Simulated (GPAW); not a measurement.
The system is AlAs.

```
As Al
1.0
     0.00000    2.83040    2.83040
     2.83040    0.00000    2.83040
     2.83040    2.83040    0.00000
As Al
1 1
Direct
  0.75000 0.75000 0.75000
  0.00000 0.00000 0.00000
```

Program: GPAW 26.7.0. Alike in all runs: cell as given.

Question: Order these runs on this cell by their band gap on the k mesh, lowest first.
A. level OLYP; potentials or basis PAW data sets generated in the run's folder for this functional, pw; spin SOC, no magnetisation; k mesh 8 × 8 × 8; cutoff (eV) 600; smearing fermi-dirac 0.05 eV; maxiter 150; eigensolver davidson; band path GXWKGLUWLK,UX; band points 60
B. level LDA; potentials or basis the program's PAW data sets (release 1.2.1) made for this functional, pw; spin off; k mesh 7 × 7 × 7; cutoff (eV) 450; smearing fermi-dirac 0.05 eV; maxiter 80
C. level r2SCAN; potentials or basis GPAW PAW data sets (gpaw-data 1.2.1), pw; spin off; k mesh 5 × 5 × 5; cutoff (eV) 510; smearing fermi-dirac 0.005 eV; random start of the orbitals yes; maxiter 150

Answer: B (1.45 eV), A (1.63 eV), C (2.02 eV).

Caveats: an odd mesh through Γ misses points on the zone boundary, where band edges often lie (some runs); spin-orbit coupling was added after a scalar SCF, so levels and gaps hold it while energy, forces, pressure and moments don't (some runs); this program's spin-orbit splittings come out too wide for heavy elements (some runs).

A k mesh can miss the band edges, odd and even meshes differently.

Runs at the PBE level aren't shown here.

Time and hardware: 3 timed runs behind this (inputs of 2 atoms) took 3.4 to 20 s of wall time each, on one thread of Arm Neoverse V2. Of these: LDA single point, 3.4 s; OLYP band structure, 20 s. The times give a sense of scale, and aren't a controlled comparison. The hosts were shared with other jobs.
